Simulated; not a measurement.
# Zr2CN (R-3m): further runs

Aim: see how the results for Zr2CN move with the level of theory and the settings. Levels: LDA, r2SCAN. Tasks: band structure, single point, equation of state.

All numbers are computed with an electronic-structure code; they aren't measurements. Logs are shortened: lines on timing, memory, paths and dates and some standing lists are left out, and cuts for length are marked.

### Step 1. The structure

It takes space group R-3m (No. 166, trigonal). Conventional cell: a = 3.290 Å, b = 3.290 Å, c = 16.118 Å, α = 90.00°, β = 90.00°, γ = 120.00°. Zr (site symmetry 3m) is surrounded by 3 C at 2.32 Å and 3 N at 2.34 Å. N (site symmetry -3m) is surrounded by 6 Zr at 2.34 Å. C (site symmetry -3m) has 6 Zr at 2.32 Å as nearest neighbours.

The cell comes from a database or a generator and needn't be the stable form of this composition.

### Step 2. Band structure, LDA

input.yaml

```yaml
crystal:
  lattice:
    - [1.644982798, 0.9497312612, 5.3726182906]
    - [-1.644982798, 0.9497312612, 5.3726182906]
    - [0.0, -1.8994625224, 5.3726182906]
  atoms:
    - { symbol: Zr, position: [0.25093274, 0.25093274, 0.25093274] }
    - { symbol: Zr, position: [0.74906726, 0.74906726, 0.74906726] }
    - { symbol: "N", position: [0.5, 0.5, 0.5] }
    - { symbol: C, position: [0.0, 0.0, 0.0] }
hamiltonian:
  xc: lda
  pseudopotentials: { kind: paw }
kpoints:
  mp_grid: { grid: [9, 9, 9] }
  band_path:
    path:
      - [[0.0, 0.0, 0.0], [0.5, 0.0, 0.0], [0.5, 0.1874990153, -0.1874990153]]
      - [[0.8125009847, 0.5, 0.1874990153], [0.5, 0.5, 0.5], [0.0, 0.0, 0.0], [0.3437495077, 0.0, -0.3437495077]]
      - [[0.6562504923, 0.3437495077, 0.0], [0.5, 0.5, 0.0], [0.6562504923, 0.6562504923, 0.1874990153], [0.5, 0.5, 0.5]]
      - [[0.5, 0.0, 0.0], [0.8125009847, 0.3437495077, 0.3437495077]]
    npoints: 14
scf:
  occupations: { method: fermi_dirac, width: 0.05 }
  n_extra_bands: 10
output:
  forces: true
  stress: true
  eigenvalues: true
  fatbands: true
  write_density: true
  write_potential: true
  elf: true
  volumetric_format: npy
```

Potentials or basis: built-in PAW.

Command:

```bash
dft run input.yaml --threads 2 --pin off --max-ram 5632MiB --backend cpu --events-out ev --progress --plain --runs-dir out
```

Output:

```text
Warning: RAYON_NUM_THREADS=2 ignored (pool sized by the plan → 2); use --threads N
basis.fft_grid_basis auto: the FFT boxes are laid along the combinations [[1, -1, 0], [0, 1, 0], [0, -1, 1]] of the cell's own vectors, 3.290, 5.699 and 3.290 Å long. The dense box has 24×40×24 points. Along the cell's own vectors, as sized, it would have 40×40×40, 2.78 times as many. Of the 12 symmetry operations that the crystal satisfies within crystal.symmetry.tolerance (time reversal apart; of a slab, those that keep its plane) the dense box along the cell's own vectors carries 12, and the one as laid loses 8 of those. basis.fft_grid_basis: typed keeps the cell's own vectors: state it where this run's energies or levels are differenced outside the engine with another run's, or held beside a run that keeps those vectors. Those combinations have planes normal to reciprocal vector 3, as the cell's own vectors have. Each planar average written beside output.write_density, output.write_potential has a row for each plane of the box: 24. The volumetric files lie along those combinations, not along the cell's own vectors: a cube or XSF file states them, and fields.json those of NumPy files.
scf.n_extra_bands = 10 over 17 filled bands (N_el = 33.0): the run solves 27 bands
Engine: dft, aarch64-unknown-linux-gnu
Pseudopotentials: kind: paw
Pseudopotential: Zr, paw, valence charge 12, recommended cutoff 420 eV (normal), Zr.paw
Pseudopotential: N, paw, valence charge 5, recommended cutoff 420 eV (normal), N.paw
Pseudopotential: C, paw, valence charge 4, recommended cutoff 420 eV (normal), C.paw
Functional definition: SPW92
  exchange = slater_x
  correlation = pw_c
Crystal: 4 atoms, lattice volume = 50.362 Å³
Basis set: ecut = 420 eV, 1007 PW (Γ), FFT grids on a1−a2, a2, −a2+a3
Bands: 27, of which v1, the nominal top of the filled ones, is band 17 counted from 1 (16 counted from 0)
Symmetry: 12 space group operations
Space group: R-3m (ITA 166), of the structure as read, at distance tolerance 3.7e-5 Å
k-points: 85 of 729
Non-local potential: Zr, projectors of the file, l = 0: 3, l = 1: 2, l = 2: 2, l = 3: 2
Non-local potential: N, projectors of the file, l = 0: 2, l = 1: 2, l = 2: 1
Non-local potential: C, projectors of the file, l = 0: 2, l = 1: 2, l = 2: 1
PAW form: soft (Blöchl's): semilocal exchange-correlation on the pseudo side does not see the compensation charge
PAW frozen core: Zr, regenerated for the run's functional, and the local potential with it (the file was generated under x = pbe(κ = 0.804, μ = 0.2195149727645171), c = pbe(β = 0.06672455060314922))
PAW frozen core: N, regenerated for the run's functional, and the local potential with it (the file was generated under x = pbe(κ = 0.804, μ = 0.2195149727645171), c = pbe(β = 0.06672455060314922))
PAW frozen core: C, regenerated for the run's functional, and the local potential with it (the file was generated under x = pbe(κ = 0.804, μ = 0.2195149727645171), c = pbe(β = 0.06672455060314922))
PAW one-centre angular grid: Zr, 590 points (default); XC on 64 Gauss nodes
PAW one-centre angular grid: N, 110 points (default); XC on 64 Gauss nodes
PAW one-centre angular grid: C, 110 points (default); XC on 64 Gauss nodes
Initial density: superposition of atomic densities (neutral atoms: chi_scale 0, normalization atom), corrected by the library's trained network
Initial wavefunctions: pseudopotential atomic-orbital guess
Functional: x = slater, c = lda
SCF iter   1: F=—  HF=-8777.757884 eV  |F-HF|=—  |Δ(HF+E_count)|=         —  Δρ=1.03e-2  dr2=7.73e-2  ethr=1.77e-3  ⟨swp⟩=5.2  Hψ=9021  notcnv=0  defer=55
preconditioner: auto → Kerker (q_TF=auto, 2.543 Å⁻¹)  [metal: Δε(μ)=0.051 eV  Ē_g=19.096 eV  σ=0.050 eV  W_gap=0.24  n_scr=16 (ndim 8)  ℏωp=28.2 eV  f_vac=0.000  D(μ)=1.41/eV (n_scr^D=8)]
SCF iter   2: F=—  HF=-8777.747678 eV  |F-HF|=—  |Δ(HF+E_count)|=   1.02e-2  Δρ=5.32e-3  dr2=2.54e-2  ethr=2.34e-4  ⟨swp⟩=1.1  Hψ=2981  notcnv=0  defer=160
SCF iter   3: F=—  HF=-8777.743105 eV  |F-HF|=—  |Δ(HF+E_count)|=   4.57e-3  Δρ=9.55e-4  dr2=1.46e-3  ethr=7.69e-5  ⟨swp⟩=2.0  Hψ=2721  notcnv=0  defer=160
SCF iter   4: F=—  HF=-8777.742702 eV  |F-HF|=—  |Δ(HF+E_count)|=   4.03e-4  Δρ=2.50e-4  dr2=8.83e-5  ethr=4.42e-6  ⟨swp⟩=1.9  Hψ=2369  notcnv=0  defer=160
SCF iter   5: F=—  HF=-8777.742676 eV  |F-HF|=—  |Δ(HF+E_count)|=   2.56e-5  Δρ=8.52e-5  dr2=6.65e-6  ethr=2.68e-7  ⟨swp⟩=2.1  Hψ=2458  notcnv=0  defer=160
SCF iter   6: F=—  HF=-8777.742674 eV  |F-HF|=—  |Δ(HF+E_count)|=   1.90e-6  Δρ=1.42e-5  dr2=1.50e-7  ethr=2.02e-8  ⟨swp⟩=2.0  Hψ=2659  notcnv=0  defer=160
SCF iter   7: F=-8777.742674 eV  HF=-8777.742674 eV  |F-HF|=2.24e-9  |Δ(HF+E_count)|=   4.34e-8  Δρ=3.12e-6  dr2=4.47e-9  ethr=3.03e-10  ⟨swp⟩=11.9  Hψ=12776  notcnv=0
SCF 1 converged in 7 iterations: F = -8777.742674 eV  dr2 = 4.47e-9
NSCF: frozen V_eff on 130 k-points
SCF converged after 7 iterations
Free energy (F): -8777.742674 eV
Harris-Foulkes:  -8777.742674 eV  (|F-HF|=2.24e-9)
Internal energy: -8777.731530 eV  (E = F + TS)
E sigma→0 (E₀):  -8777.737102 eV
Entropy (-TS):   -0.011144 eV (-2.786 meV/atom)
Fermi energy:    15.965852 eV
--- Per-component energies (eV) ---
  E_band       = -87.472096
  E_kinetic    = 888.981170
  E_local      = -1239.700363  (includes V_loc(G=0)·N_el)
  E_nonlocal   = 237.856688
  E_hartree    = 369.272681
  E_xc         = -431.851349
  E_vxc        = -521.378082  (∫ρ·V_xc dr)
  E_paw        = -5905.905060  (= ΣΔE_a)
  E_vpaw       = -191.778479  (= ΣTr[D̂ρ^β])
  E_aug_tail   = 0.000137  (compensation charges beyond the density's cutoff)
  E_ewald      = -2697.269112
  E_core_change = 0.883678  (= ΣΔE_core)
  E_smearing   = -0.011144  (= −TS)
  E_closure    = 0.000000  (closes the sum)
  Σ components = -8777.742674   (vs F -8777.742674, Δ=0.00e0)
--- Forces (eV/Å), atoms counted from 1 ---
  atom   1  Zr     0.00000000    -0.00000000    -0.10602744
  atom   2  Zr     0.00000000     0.00000000     0.10602744
  atom   3  N      0.00000000     0.00000000     0.00000000
  atom   4  C      0.00000000     0.00000000     0.00000000
  max |Σ_I F_I| component: 8.41e-30 eV/Å
--- Stress (GPa, compression-positive) ---
      -10.466626       0.000000       0.000000
        0.000000     -10.466626      -0.000000
        0.000000      -0.000000     -10.064514
  P = ⅓ Tr σ = -10.3326 GPa (-103.326 kbar)
--- Band table (eV; the first three rows and the last of 85) ---
  k-point 0: bands = ["-32.9202", "-32.8019", "-11.6189", "-10.7232", "-10.7232", "-10.6394", "-10.6369", "-10.6369", "1.2269", "6.0079", "9.3506", "11.4226", "11.4226", "14.9286", "15.1284", "15.1284", "16.1173", "16.1173", "16.1189", "17.9735", "17.9735", "19.5854", "19.5854", "20.1826", "20.2048", "22.2175", "24.7673"]
  k-point 1: bands = ["-32.9076", "-32.7964", "-11.5723", "-10.8056", "-10.7398", "-10.7360", "-10.6582", "-10.6526", "1.3501", "5.9147", "9.6483", "11.5287", "11.5889", "13.8383", "14.3680", "14.5774", "16.0008", "16.8014", "16.8217", "18.3533", "18.8432", "19.0297", "19.4669", "19.9891", "21.3076", "22.9388", "24.3805"]
  k-point 2: bands = ["-32.8744", "-32.7837", "-11.4444", "-11.0101", "-10.9758", "-10.7805", "-10.7127", "-10.6957", "1.5975", "5.8610", "10.2971", "11.5163", "11.7589", "12.6351", "13.4765", "13.9514", "15.8066", "17.8689", "17.8921", "18.2666", "19.1714", "19.3995", "19.4903", "20.5944", "22.6178", "23.3696", "24.2953"]
  k-point 84: bands = ["-32.8571", "-32.8477", "-11.1851", "-11.1305", "-10.7780", "-10.7313", "-10.7082", "-10.6671", "1.5727", "5.5045", "11.2372", "11.3262", "11.9510", "12.5907", "13.3437", "13.5742", "16.1430", "17.2928", "17.4702", "18.3439", "18.3689", "18.8415", "20.0341", "20.2247", "21.9892", "23.0607", "23.4599"]
```

Run time: 7.4 s. Hardware: 2 threads of Arm Neoverse V1, shared host; peak memory 0.39 GiB.

Results:

* Free energy: -8777.7427 eV
* Pressure: -10.3 GPa
* Largest force: 0.106 eV/Å
* Band gap on the k mesh: none (metal or under the smearing width)

Forces in eV/Å, atoms in the order of the input:
```
Zr   0.000  0.000 -0.106
Zr   0.000  0.000  0.106
N    0.000  0.000  0.000
C    0.000  0.000  0.000
```

Levels at the corners of the path, in eV from the Fermi level:
```
point  band 12  band 13  band 14  band 15  band 16  band 17  band 18  band 19  band 20  band 21
    Γ    -4.54    -4.54    -1.04    -0.84    -0.84     0.15     0.15     0.15     2.01     2.01
    L    -4.46    -4.30    -4.00    -3.24    -2.52    -0.01     0.70     3.93     4.11     4.14
   B1    -5.11    -4.27    -3.48    -3.45    -2.92     1.00     1.45     3.13     3.38     4.21
    B    -5.11    -4.27    -3.48    -3.45    -2.92     1.00     1.45     3.13     3.38     4.21
    Z    -4.05    -3.93    -3.93    -2.59    -2.59     1.27     1.51     1.51     1.55     1.74
    Γ    -4.54    -4.54    -1.04    -0.84    -0.84     0.15     0.15     0.15     2.01     2.01
    X    -5.09    -4.28    -3.54    -3.38    -2.94     1.02     2.09     2.34     3.65     3.87
    Q    -5.09    -4.28    -3.54    -3.38    -2.94     1.02     2.09     2.34     3.65     3.87
    F    -4.67    -4.58    -3.11    -2.77    -1.59    -1.45     3.59     3.60     3.71     4.10
   P1    -4.60    -4.49    -3.34    -2.84    -1.62    -1.47     3.00     3.57     3.86     3.88
    Z    -4.05    -3.93    -3.93    -2.59    -2.59     1.27     1.51     1.51     1.55     1.74
    L    -4.46    -4.30    -4.00    -3.24    -2.52    -0.01     0.70     3.93     4.11     4.14
    P    -4.60    -4.49    -3.34    -2.84    -1.62    -1.47     3.00     3.57     3.86     3.88
```

Caveat: the pressure holds a Pulay correction of +0.4 GPa for the finite cutoff; the PAW data sets come from PBE, with cores solved anew for the run's functional, which leaves a small shift of forces and pressure.

### Step 3. Single point, LDA, 11.83 Å³/atom (volume scaled by 0.94)

input.yaml

```yaml
crystal:
  lattice:
    - [1.611402298, 0.9303435505, 5.2629422449]
    - [-1.611402298, 0.9303435505, 5.2629422449]
    - [0.0, -1.860687101, 5.2629422449]
  atoms:
    - { symbol: Zr, position: [0.25093274, 0.25093274, 0.25093274] }
    - { symbol: Zr, position: [0.74906726, 0.74906726, 0.74906726] }
    - { symbol: "N", position: [0.5, 0.5, 0.5] }
    - { symbol: C, position: [0.0, 0.0, 0.0] }
hamiltonian:
  xc: lda
  pseudopotentials: { kind: paw }
kpoints:
  mp_grid: { grid: [9, 9, 9] }
scf:
  occupations: { method: fermi_dirac, width: 0.05 }
output:
  forces: true
  stress: true
  eigenvalues: true
  write_density: true
  write_potential: true
  elf: true
  volumetric_format: npy
```

Potentials or basis: built-in PAW.

Command:

```bash
dft run input.yaml --threads 2 --pin off --max-ram 5632MiB --backend cpu --events-out ev --progress --plain --runs-dir out
```

Wall time 4 s (2 threads of Arm Neoverse V1, shared host); peak memory 0.36 GiB.

The run converged. Its results:

- Free energy: -8777.7973 eV
- Pressure: 5.4 GPa
- Largest force: 0.289 eV/Å
- Band gap on the k mesh: none (metal or under the smearing width)

Caveat: the pressure holds a Pulay correction of +0.4 GPa for the finite cutoff; the PAW data sets come from PBE, with cores solved anew for the run's functional, which leaves a small shift of forces and pressure.

(Continued in part 2 of 2.)
